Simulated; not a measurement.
# LaN: equation of state with LDA

The system is LaN.

```
La N
1.0
     4.13622    0.00000    0.00000
    -2.06811    3.58207    0.00000
     0.00000    0.00000    5.92259
La N
2 2
Cartesian
  2.0681 1.1940 2.9468
  0.0000 2.3880 5.9081
  2.0681 1.1940 5.4041
  0.0000 2.3880 2.4428
```

The cell comes from a database or a generator and needn't be the stable form of this composition.

```
Program             : unnamed code
Task                : equation of state
Functional          : LDA
Potentials or basis : built-in PAW
Cutoff              : 420 eV
Density cutoff      : 1680 eV
k mesh              : 8 × 8 × 5
Occupations         : fermi-dirac, width 0.05 eV
Spin                : no spin polarisation
```

| Quantity | Value |
| --- | --- |
| Equilibrium volume | 20.93 Å³/atom |
| Bulk modulus at fixed shape and positions | 107 GPa |
| Pressure derivative of the bulk modulus | 4.0 |

Energy against volume, from the lowest point:
```tsv
volume (Å³/atom)	energy (meV/atom)
20.621	1.23
21.060	0.00
21.499	4.73
21.938	14.77
22.376	29.66
22.815	48.92
23.254	72.05
```

All runs of the series together: 29 s on 2 threads of Arm Neoverse V1, on a shared host.

Caveat: the cell was scaled at fixed shape and fractional positions, which overstates the stiffness of a crystal with free parameters, most of all of layers and chains. The run has no spin-orbit coupling, so splittings on La are missing.
